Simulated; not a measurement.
# SnS: under pressure

Aim: for SnS, put it under pressure.

Method: DFT LDA, scalar-relativistic, plane waves, PAW.

3 further runs of the same task are left out: 3 set aside as unsound or not needed.

## 1. The structure to begin with

The structure is cubic, space group Fm-3m (No. 225). The conventional cell has a = 5.689 Å, b = 5.689 Å, c = 5.689 Å, α = 90.00°, β = 90.00°, γ = 90.00°. Sn (site symmetry m-3m) has 6 S at 2.84 Å as nearest neighbours. S (site symmetry m-3m) is surrounded by 6 Sn at 2.84 Å.

Coordinates:

```xyz
2
Lattice="0.0000 2.8445 2.8445 2.8445 0.0000 2.8445 2.8445 2.8445 0.0000" Properties=species:S:1:pos:R:3 pbc="T T T"
Sn    2.8445    2.8445    2.8445
S     0.0000    0.0000    0.0000
```

This cell was relaxed beforehand with the same method: volume 23.02 Å³/atom, gap on the mesh 0.72 eV.

## 2. Relaxing at 20 GPa

What is minimised here is the enthalpy; the energy can go up as the cell is squeezed.

File input.yaml:

```yaml
crystal:
  lattice:
    - [0.0, 2.8445139851, 2.8445139851]
    - [2.8445139851, 0.0, 2.8445139851]
    - [2.8445139851, 2.8445139851, 0.0]
  atoms:
    - { symbol: Sn, position: [0.5, 0.5, 0.5] }
    - { symbol: S, position: [0.0, 0.0, 0.0] }
basis:
  ecutwfc: 420
kpoints:
  mp_grid: { grid: [8, 8, 8] }
hamiltonian:
  xc: lda
scf:
  occupations: { method: fixed }
output:
  forces: true
  stress: true
  eigenvalues: true
relax:
  adjacent_minimum: "off"
  f_tol: 0.001
  max_steps: 60
  cell: { stress_tol: 0.02, p_target: 20.0 }
```

Launch:

```
> dft run input.yaml --threads 1 --pin off --max-ram 3072MiB --backend cpu --events-out ev --progress --plain --runs-dir out
```

The program printed:

```text
Warning: RAYON_NUM_THREADS=1 ignored (pool sized by the plan → 1); use --threads N
Engine: dft, x86_64-unknown-linux-gnu
Pseudopotentials: kind: paw
Pseudopotential: Sn, paw, valence charge 14, recommended cutoff 420 eV (normal), Sn.paw
Pseudopotential: S, paw, valence charge 6, recommended cutoff 420 eV (normal), S.paw
Functional definition: SPW92
  exchange = slater_x
  correlation = pw_c
Crystal: 2 atoms, lattice volume = 46.031 Å³
Basis set: ecut = 420 eV, 893 PW (Γ)
Bands: 14, of which v1, the nominal top of the filled ones, is band 10 counted from 1 (9 counted from 0)
Symmetry: 48 space group operations
Space group: Fm-3m (ITA 225), of the structure as read, at distance tolerance 3.6e-5 Å
k-points: 29 of 512
Non-local potential: Sn, projectors of the file, l = 0: 2, l = 1: 2, l = 2: 2, l = 3: 2
Non-local potential: S, projectors of the file, l = 0: 2, l = 1: 2, l = 2: 2
PAW form: soft (Blöchl's): semilocal exchange-correlation on the pseudo side does not see the compensation charge
PAW frozen core: Sn, regenerated for the run's functional, and the local potential with it (the file was generated under x = pbe(κ = 0.804, μ = 0.2195149727645171), c = pbe(β = 0.06672455060314922))
PAW frozen core: S, regenerated for the run's functional, and the local potential with it (the file was generated under x = pbe(κ = 0.804, μ = 0.2195149727645171), c = pbe(β = 0.06672455060314922))
PAW one-centre angular grid: Sn, 590 points (default); XC on 64 Gauss nodes
PAW one-centre angular grid: S, 110 points (default); XC on 64 Gauss nodes
Initial density: superposition of atomic densities (neutral atoms: chi_scale 0, normalization atom), corrected by the library's trained network
Initial wavefunctions: pseudopotential atomic-orbital guess
Functional: x = slater, c = lda
SCF iter   1: F=—  HF=-6749.965871 eV  |F-HF|=—  |Δ(HF+E_count)|=         —  Δρ=6.77e-3  dr2=2.37e-2  ethr=1.77e-3  ⟨swp⟩=4.8  Hψ=2016  notcnv=0  defer=40
preconditioner: auto → none  [insulator: Δε(μ)=0.741 eV  Ē_g=17.609 eV  n_scr=14 (ndim 8)  ℏωp=24.5 eV  f_vac=0.000  ε∞_Penn≈2.9]
SCF iter   2: F=—  HF=-6749.956756 eV  |F-HF|=—  |Δ(HF+E_count)|=   9.11e-3  Δρ=2.83e-3  dr2=2.99e-3  ethr=1.19e-4  ⟨swp⟩=2.4  Hψ=826  notcnv=0  defer=50
SCF iter   3: F=—  HF=-6749.955716 eV  |F-HF|=—  |Δ(HF+E_count)|=   1.04e-3  Δρ=9.83e-4  dr2=3.91e-4  ethr=1.50e-5  ⟨swp⟩=3.1  Hψ=765  notcnv=0  defer=50
SCF iter   4: F=—  HF=-6749.955601 eV  |F-HF|=—  |Δ(HF+E_count)|=   1.15e-4  Δρ=4.49e-4  dr2=7.01e-5  ethr=1.95e-6  ⟨swp⟩=1.0  Hψ=406  notcnv=0  defer=47
SCF iter   5: F=—  HF=-6749.955577 eV  |F-HF|=—  |Δ(HF+E_count)|=   2.33e-5  Δρ=9.35e-5  dr2=2.98e-6  ethr=3.51e-7  ⟨swp⟩=1.9  Hψ=666  notcnv=0  defer=16
SCF iter   6: F=-6749.955576 eV  HF=-6749.955576 eV  |F-HF|=1.76e-8  |Δ(HF+E_count)|=   1.02e-6  Δρ=9.84e-6  dr2=3.10e-8  ethr=5.00e-10  ⟨swp⟩=6.1  Hψ=2367  notcnv=0
SCF 1 converged in 6 iterations: F = -6749.955576 eV  dr2 = 3.10e-8
relax step   1: F+E_penalty+E_count = -6749.95557627 eV  Δ(F+E_penalty+E_count) = +0.000e0 eV  max|allowed force component| = 3.121e-29 eV/Å  Δτ_max = 0.0000 Å  P = +0.008 GPa  Ω = 46.031 Å³  (6 SCF iters, dr2 threshold 1.00e-7 eV, accepted)
Crystal: 2 atoms, lattice volume = 39.622 Å³
Basis set: ecut = 420 eV, 749 PW (Γ)
Initial density: handed on by an earlier stage of this run
Initial wavefunctions: those handed on with the density
iter 1 solved again at ethr=4.14e-5 eV; its pass at ethr=3.10e-3 eV (dr2=8.29e-3 eV) is discarded
SCF iter   1: F=—  HF=-6749.722466 eV  |F-HF|=—  |Δ(HF+E_count)|=         —  Δρ=4.31e-3  dr2=7.93e-3  ethr=4.14e-5  ⟨swp⟩=2.0  Hψ=2558  notcnv=0  defer=41
preconditioner: auto → none  [insulator: Δε(μ)=0.538 eV  Ē_g=18.244 eV  n_scr=14 (ndim 8)  ℏωp=26.4 eV  f_vac=0.000  ε∞_Penn≈3.1]
SCF iter   2: F=—  HF=-6749.721068 eV  |F-HF|=—  |Δ(HF+E_count)|=   1.40e-3  Δρ=2.02e-3  dr2=1.46e-3  ethr=3.96e-5  ⟨swp⟩=2.0  Hψ=476  notcnv=0  defer=53
SCF iter   3: F=—  HF=-6749.721005 eV  |F-HF|=—  |Δ(HF+E_count)|=   6.33e-5  Δρ=6.07e-4  dr2=1.93e-4  ethr=7.31e-6  ⟨swp⟩=2.4  Hψ=642  notcnv=0  defer=53
SCF iter   4: F=—  HF=-6749.720946 eV  |F-HF|=—  |Δ(HF+E_count)|=   5.92e-5  Δρ=1.28e-4  dr2=3.60e-6  ethr=9.65e-7  ⟨swp⟩=2.5  Hψ=680  notcnv=0  defer=46
SCF iter   5: F=—  HF=-6749.720946 eV  |F-HF|=—  |Δ(HF+E_count)|=   1.91e-7  Δρ=3.31e-5  dr2=2.30e-7  ethr=1.80e-8  ⟨swp⟩=2.0  Hψ=497  notcnv=0  defer=38
SCF iter   6: F=-6749.720946 eV  HF=-6749.720946 eV  |F-HF|=2.03e-9  |Δ(HF+E_count)|=  1.86e-10  Δρ=2.03e-6  dr2=2.69e-9  ethr=1.00e-9  ⟨swp⟩=7.4  Hψ=2182  notcnv=0
SCF 2 converged in 6 iterations: F = -6749.720946 eV  dr2 = 2.69e-9
relax step   2: F+E_penalty+E_count = -6749.72094558 eV  Δ(F+E_penalty+E_count) = +2.346e-1 eV  max|allowed force component| = 1.877e-29 eV/Å  Δτ_max = 0.0000 Å  P = +13.395 GPa  Ω = 39.622 Å³  energy of the carried Pulay correction = +1.194e-3 eV  (6 SCF iters, dr2 threshold 2.00e-7 eV, accepted)
Crystal: 2 atoms, lattice volume = 37.081 Å³
Basis set: ecut = 420 eV, 725 PW (Γ)
iter 1 solved again at ethr=7.53e-6 eV; its pass at ethr=3.10e-3 eV (dr2=1.51e-3 eV) is discarded
SCF iter   1: F=—  HF=-6749.443098 eV  |F-HF|=—  |Δ(HF+E_count)|=         —  Δρ=2.14e-3  dr2=1.45e-3  ethr=7.53e-6  ⟨swp⟩=2.0  Hψ=2570  notcnv=0  defer=51
preconditioner: auto → none  [insulator: Δε(μ)=0.391 eV  Ē_g=18.500 eV  n_scr=14 (ndim 8)  ℏωp=27.3 eV  f_vac=0.000  ε∞_Penn≈3.2]
SCF iter   2: F=—  HF=-6749.442990 eV  |F-HF|=—  |Δ(HF+E_count)|=   1.08e-4  Δρ=1.01e-3  dr2=2.79e-4  ethr=7.27e-6  ⟨swp⟩=1.6  Hψ=430  notcnv=0  defer=54
SCF iter   3: F=—  HF=-6749.443019 eV  |F-HF|=—  |Δ(HF+E_count)|=   2.87e-5  Δρ=2.72e-4  dr2=4.22e-5  ethr=1.40e-6  ⟨swp⟩=2.1  Hψ=506  notcnv=0  defer=39
SCF iter   4: F=—  HF=-6749.443007 eV  |F-HF|=—  |Δ(HF+E_count)|=   1.21e-5  Δρ=5.87e-5  dr2=5.88e-7  ethr=2.11e-7  ⟨swp⟩=2.0  Hψ=538  notcnv=0
SCF iter   5: F=-6749.443007 eV  HF=-6749.443007 eV  |F-HF|=2.91e-10  |Δ(HF+E_count)|=   1.06e-8  Δρ=1.10e-5  dr2=1.77e-8  ethr=1.00e-9  ⟨swp⟩=6.4  Hψ=2183  notcnv=0
SCF 3 converged in 5 iterations: F = -6749.443007 eV  dr2 = 1.77e-8
relax step   3: F+E_penalty+E_count = -6749.44300686 eV  Δ(F+E_penalty+E_count) = +2.779e-1 eV  max|allowed force component| = 1.564e-29 eV/Å  Δτ_max = 0.0000 Å  P = +22.151 GPa  Ω = 37.081 Å³  energy of the carried Pulay correction = +1.718e-3 eV  (5 SCF iters, dr2 threshold 2.00e-7 eV, accepted)
Crystal: 2 atoms, lattice volume = 37.674 Å³
iter 1 solved again at ethr=5.14e-7 eV; its pass at ethr=3.10e-3 eV (dr2=1.03e-4 eV) is discarded
SCF iter   1: F=—  HF=-6749.520661 eV  |F-HF|=—  |Δ(HF+E_count)|=         —  Δρ=5.29e-4  dr2=9.01e-5  ethr=5.14e-7  ⟨swp⟩=3.2  Hψ=2459  notcnv=0  defer=52
preconditioner: auto → none  [insulator: Δε(μ)=0.419 eV  Ē_g=18.424 eV  n_scr=14 (ndim 8)  ℏωp=27.1 eV  f_vac=0.000  ε∞_Penn≈3.2]
SCF iter   2: F=—  HF=-6749.520656 eV  |F-HF|=—  |Δ(HF+E_count)|=   5.52e-6  Δρ=2.51e-4  dr2=1.71e-5  ethr=4.51e-7  ⟨swp⟩=1.1  Hψ=416  notcnv=0  defer=51
SCF iter   3: F=—  HF=-6749.520658 eV  |F-HF|=—  |Δ(HF+E_count)|=   2.37e-6  Δρ=7.30e-5  dr2=3.04e-6  ethr=8.53e-8  ⟨swp⟩=2.1  Hψ=510  notcnv=0  defer=52
SCF iter   4: F=-6749.520657 eV  HF=-6749.520657 eV  |F-HF|=1.17e-8  |Δ(HF+E_count)|=   8.64e-7  Δρ=1.43e-5  dr2=3.83e-8  ethr=1.00e-9  ⟨swp⟩=7.7  Hψ=2631  notcnv=0
SCF 4 converged in 4 iterations: F = -6749.520657 eV  dr2 = 3.83e-8
relax step   4: F+E_penalty+E_count = -6749.52065720 eV  Δ(F+E_penalty+E_count) = -7.765e-2 eV  max|allowed force component| = 2.298e-29 eV/Å  Δτ_max = 0.0000 Å  P = +19.866 GPa  Ω = 37.674 Å³  energy of the carried Pulay correction = +1.593e-3 eV  (4 SCF iters, dr2 threshold 2.00e-7 eV, accepted)
Crystal: 2 atoms, lattice volume = 37.639 Å³
iter 1 solved again at ethr=2.77e-9 eV; its pass at ethr=3.10e-3 eV (dr2=5.55e-7 eV) is discarded
SCF iter   1: F=—  HF=-6749.516265 eV  |F-HF|=—  |Δ(HF+E_count)|=         —  Δρ=3.22e-5  dr2=3.97e-7  ethr=2.77e-9  ⟨swp⟩=2.5  Hψ=2279  notcnv=0
preconditioner: auto → none  [insulator: Δε(μ)=0.418 eV  Ē_g=18.428 eV  n_scr=14 (ndim 8)  ℏωp=27.1 eV  f_vac=0.000  ε∞_Penn≈3.2]
SCF iter   2: F=—  HF=-6749.516265 eV  |F-HF|=—  |Δ(HF+E_count)|=   8.87e-8  Δρ=1.36e-5  dr2=6.27e-8  ethr=1.99e-9  ⟨swp⟩=2.1  Hψ=504  notcnv=0
SCF iter   3: F=-6749.516265 eV  HF=-6749.516265 eV  |F-HF|=6.71e-9  |Δ(HF+E_count)|=   8.34e-9  Δρ=4.67e-6  dr2=1.01e-8  ethr=2.25e-10  ⟨swp⟩=6.8  Hψ=2106  notcnv=0
SCF 5 converged in 3 iterations: F = -6749.516265 eV  dr2 = 1.01e-8
relax step   5: F+E_penalty+E_count = -6749.51626508 eV  Δ(F+E_penalty+E_count) = +4.392e-3 eV  max|allowed force component| = 2.998e-29 eV/Å  Δτ_max = 0.0000 Å  P = +19.998 GPa  Ω = 37.639 Å³  energy of the carried Pulay correction = +1.600e-3 eV  (3 SCF iters, dr2 threshold 4.50e-8 eV, accepted)
Initial wavefunctions: pseudopotential atomic-orbital guess (no wavefunctions were taken with the density)
iter 1 solved again at ethr=4.66e-7 eV; its pass at ethr=3.10e-3 eV (dr2=9.32e-5 eV) is discarded
SCF iter   1: F=—  HF=-6749.514738 eV  |F-HF|=—  |Δ(HF+E_count)|=         —  Δρ=1.47e-4  dr2=9.44e-7  ethr=4.66e-7  ⟨swp⟩=2.4  Hψ=3018  notcnv=0  defer=50
preconditioner: auto → none  [insulator: Δε(μ)=0.419 eV  Ē_g=18.429 eV  n_scr=14 (ndim 8)  ℏωp=27.1 eV  f_vac=0.000  ε∞_Penn≈3.2]
SCF iter   2: F=—  HF=-6749.514740 eV  |F-HF|=—  |Δ(HF+E_count)|=   2.44e-6  Δρ=7.23e-5  dr2=2.28e-7  ethr=4.72e-9  ⟨swp⟩=2.1  Hψ=668  notcnv=0  defer=41
SCF iter   3: F=—  HF=-6749.514741 eV  |F-HF|=—  |Δ(HF+E_count)|=   3.50e-7  Δρ=8.61e-6  dr2=4.30e-9  ethr=1.14e-9  ⟨swp⟩=1.6  Hψ=493  notcnv=0  defer=41
SCF iter   4: F=—  HF=-6749.514741 eV  |F-HF|=—  |Δ(HF+E_count)|=   4.33e-9  Δρ=9.24e-7  dr2=1.26e-10  ethr=2.15e-11  ⟨swp⟩=2.2  Hψ=690  notcnv=0  defer=41
SCF iter   5: F=—  HF=-6749.514741 eV  |F-HF|=—  |Δ(HF+E_count)|=    0.00e0  Δρ=2.42e-7  dr2=3.54e-11  ethr=1.00e-12  ⟨swp⟩=3.0  Hψ=719  notcnv=0  defer=41
SCF iter   6: F=-6749.514741 eV  HF=-6749.514741 eV  |F-HF|=1.82e-12  |Δ(HF+E_count)|=  1.73e-11  Δρ=3.22e-8  dr2=2.67e-13  ethr=1.00e-12  ⟨swp⟩=7.4  Hψ=2471  notcnv=0
SCF 6 converged in 6 iterations: F = -6749.514741 eV  dr2 = 2.67e-13
relax step   6: F+E_penalty+E_count = -6749.51474076 eV  Δ(F+E_penalty+E_count) = +1.524e-3 eV  max|allowed force component| = 1.149e-29 eV/Å  Δτ_max = 0.0000 Å  P = +19.996 GPa  Ω = 37.639 Å³  stress off target by 4.20e-3 GPa  SCF on the basis re-selected at this cell (its energy is not comparable with the rows above)  (6 SCF iters)
basis re-selected at this cell: Δ(F+E_penalty+E_count) = +1.524e-3 eV, ΔP = -0.002 GPa vs the last step (what re-selecting the basis moved, of the pressure what is left beyond the Pulay correction that the steps carried, after the strain that the cell walked since its last selection, with what the two solves' SCF thresholds leave and, on support functions, any second-order correction that the steps lacked; it is no measure of the basis error at this ecutwfc). This SCF's stress stands 4.20e-3 GPa from its target on what of the cell is left free (relax.cell.stress_tol is 2.00e-2 GPa) and its largest allowed force component is 1.15e-29 eV/Å (relax.f_tol is 1.00e-3 eV/Å): within both
SCF converged after 6 iterations
Free energy (F): -6749.514741 eV
Harris-Foulkes:  -6749.514741 eV  (|F-HF|=1.82e-12)
Internal energy: -6749.514741 eV  (E = F + TS)
E sigma→0 (E₀):  -6749.514741 eV
Fermi energy:    12.828939 eV
--- Per-component energies (eV) ---
  E_band       = -35.090109
  E_kinetic    = 301.327510
  E_local      = -860.106338  (includes V_loc(G=0)·N_el)
  E_nonlocal   = 2.105380
  E_hartree    = 534.749174
  E_xc         = -479.773691
  E_vxc        = -191.799190  (∫ρ·V_xc dr)
  E_paw        = -4561.038555  (= ΣΔE_a)
  E_vpaw       = -356.115821  (= ΣTr[D̂ρ^β])
  E_aug_tail   = 0.000001  (compensation charges beyond the density's cutoff)
  E_ewald      = -1687.356318
  E_core_change = 0.578096  (= ΣΔE_core)
  E_smearing   = -0.000000  (= −TS)
  E_closure    = -0.000000  (closes the sum)
  Σ components = -6749.514741   (vs F -6749.514741, Δ=0.00e0)
--- Forces (eV/Å), atoms counted from 1 ---
  atom   1  Sn     0.00000000    -0.00000000     0.00000000
  atom   2  S      0.00000000    -0.00000000     0.00000000
  max |Σ_I F_I| component: 2.33e-29 eV/Å
--- Stress (GPa, compression-positive) ---
       19.995803      -0.000000      -0.000000
       -0.000000      19.995803       0.000000
       -0.000000      -0.000000      19.995803
  P = ⅓ Tr σ = 19.9958 GPa (199.958 kbar)
--- Band table (eV; the first three rows and the last of 29) ---
  k-point 0: bands = ["-9.1922", "-9.1922", "-9.1823", "-9.1823", "-9.1823", "-3.7333", "8.7049", "9.0049", "9.0049", "9.0049", "17.9153", "17.9153", "17.9153", "18.4461"]
  k-point 1: bands = ["-9.1966", "-9.1966", "-9.1816", "-9.1751", "-9.1751", "-3.5446", "6.8369", "9.0344", "9.0344", "10.6432", "16.4741", "16.8520", "16.8520", "18.5245"]
  k-point 2: bands = ["-9.2093", "-9.2093", "-9.1804", "-9.1556", "-9.1556", "-3.0111", "4.8490", "9.1316", "9.1316", "11.8240", "15.1624", "15.1726", "15.1726", "18.9931"]
  k-point 28: bands = ["-9.2981", "-9.1901", "-9.1627", "-9.1627", "-9.1067", "-1.0442", "4.3982", "5.5877", "5.5877", "11.5767", "14.4058", "17.0103", "17.0103", "21.3245"]
--- Relaxed structure (5 steps of the walk, 5 accepted, 1 SCFs on fresh bases) ---
  F+E_penalty+E_count = -6749.51474076 eV   max|allowed force component| = 1.149e-29 eV/Å   (the final SCF, on the basis selected at the relaxed cell)
  cell:  # Å, volume = 37.6389 Å³
    - [-8.200364365441337e-34, 2.6599223325425068, 2.6599223325425068]
    - [2.6599223325425068, -2.3613864764950495e-33, 2.6599223325425068]
    - [2.6599223325425068, 2.6599223325425068, 9.07613143359527e-34]
  atoms:
    - { symbol: Sn, position: [0.5, 0.5, 0.5] }
    - { symbol: S, position: [-9.52127146663626e-36, 8.110712730832224e-36, 1.3752947674032213e-35] }
```

It took 2.9 s on 1 thread of AMD EPYC 9R45 (Zen 5), shared host; peak memory 0.37 GiB.

Relaxation path:

```csv
step,energy from step 1 (eV/cell),largest force component (eV/Å),pressure (GPa),volume (Å³)
1,0.0000,0.0000,0.01,46.03
2,0.2346,0.0000,13.40,39.62
3,0.5126,0.0000,22.15,37.08
4,0.4349,0.0000,19.87,37.67
5,0.4393,0.0000,20.00,37.64
6,0.4408,0.0000,20.00,37.64
```

Step 1 is the start. Step 6 repeats the geometry before it on a plane-wave basis chosen anew for that cell, so its energy need not be comparable with the rows above.

Lengths and angles in the start's conventional setting:

«Before» is this run's own start.

|  | before | after | change |
| --- | --- | --- | --- |
| a (Å) | 5.689 | 5.320 | -6.5 % |
| b (Å) | 5.689 | 5.320 | -6.5 % |
| c (Å) | 5.689 | 5.320 | -6.5 % |
| volume (Å³/atom) | 23.02 | 18.82 | -18.2 % |
| shortest distance (Å) | 2.845 | 2.660 | -6.5 % |
| space group (0.01 Å) | Fm-3m | Fm-3m | same |

Forces and stress were held to the start's 48 operations: a distortion of lower symmetry was not tested.

(Continued in part 2 of 2.)
